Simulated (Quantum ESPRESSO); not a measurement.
Ta2O5:

```
Ta O
1.0
     3.67700    0.00000    0.00000
     0.00000    3.89700    0.00000
     0.00000    0.00000    6.21700
Ta O
2 5
Direct
  0.00000 0.00000 0.00000
  0.50000 0.00000 0.50000
  0.00000 0.50000 0.00000
  0.50000 0.00000 0.00000
  0.50000 0.50000 0.50000
  0.00000 0.00000 0.68100
  0.00000 0.00000 0.31900
```

Base run:

* Program: Quantum ESPRESSO 7.5
* Functional: PBE
* Potentials or basis: GBRV 1.5 PBE
* Cutoff: 762 eV
* Density cutoff: 6095 eV
* k mesh: 7 × 7 × 5
* Occupations: fermi-dirac, width 0.05 eV
* Spin: no spin polarisation

Its results: band gap on the k mesh 0.36 eV, indirect (least direct gap 0.53 eV); pressure 9.4 GPa; largest force 0.882 eV/Å.

**Question.** The run is repeated on the same cell with these changes: functional from PBE to LDA; potentials or basis from GBRV 1.5 PBE to GBRV 1.5 LDA. What comes out?

**Answer.** Band gap on the k mesh 0.29 eV, indirect (least direct gap 0.43 eV); pressure -1.5 GPa; largest force 0.812 eV/Å.

Caveats: spin-orbit coupling is left out, which moves the levels of the heavy elements; the mesh misses the band edges, which the band path finds closer together.

Wall times with 7 atoms in the input: LDA band structure, 2.8 min; PBE band structure, 2.8 min. They ran on 2 MPI ranks of Arm Neoverse V2. This isn't a like-for-like benchmark. The hosts were shared, so the times are rough.
